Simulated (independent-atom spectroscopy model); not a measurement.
# Zr₂Si: photoelectron survey

Material: Zr₂Si, density 6.01 g/cm³ (from a cell in the Crystallography Open Database). Peak areas are calculated for a homogeneous solid (computed cross sections, dipole angular factors, TPP-2M paths, tabulated binding energies of the elements, no chemical shifts). The TPP-2M gap parameter is set to 0, which shortens the paths if the solid is an insulator. At this photon energy non-dipole terms are ignored and TPP-2M is extrapolated. Listed are full shells bound by more than 14 eV, with kinetic energy above 150 eV and area above 1 % of the strongest (a doublet is listed only if both partners pass the cuts on binding and kinetic energy, and then whole if its stronger partner passes 1 %); Auger lines and the 2s levels of N, O and F are left out, and shallow levels are bands in real solids.

Input settings:

```yaml
task: "xps"
elements: ["Zr", "Si"]
counts: [2, 1]
density: 6.01   # g/cm^3
photon_energy: 9251.7   # eV
source_analyser_angle: 90   # deg
valence_electrons: 12
tpp_gap_parameter: 0.0   # eV
```

Conditions: photon energy 9251.7 eV, 90° between source and analyser.

```
binding energy (eV)  assignment  relative intensity
               27.1    Zr 4p3/2                 2.2
               28.5    Zr 4p1/2                 1.2
               50.6       Zr 4s                 3.7
              149.7       Si 2s                 1.7
              178.8    Zr 3d5/2                 1.6
              181.1    Zr 3d3/2                 1.2
              329.8    Zr 3p3/2                15.8
              343.5    Zr 3p1/2                 8.9
              430.3       Zr 3s                21.9
             1839.0       Si 1s                21.8
             2223.0    Zr 2p3/2                87.3
             2307.0    Zr 2p1/2                48.8
             2532.0       Zr 2s               100.0
```

Problem. How do the shares of the listed intensity compare with the atomic fractions?

Solution. Zr: 92.6 % of the intensity, 66.7 % of the atoms; Si: 7.4 % of the intensity, 33.3 % of the atoms. Subshell cross sections and mean free paths differ from peak to peak.
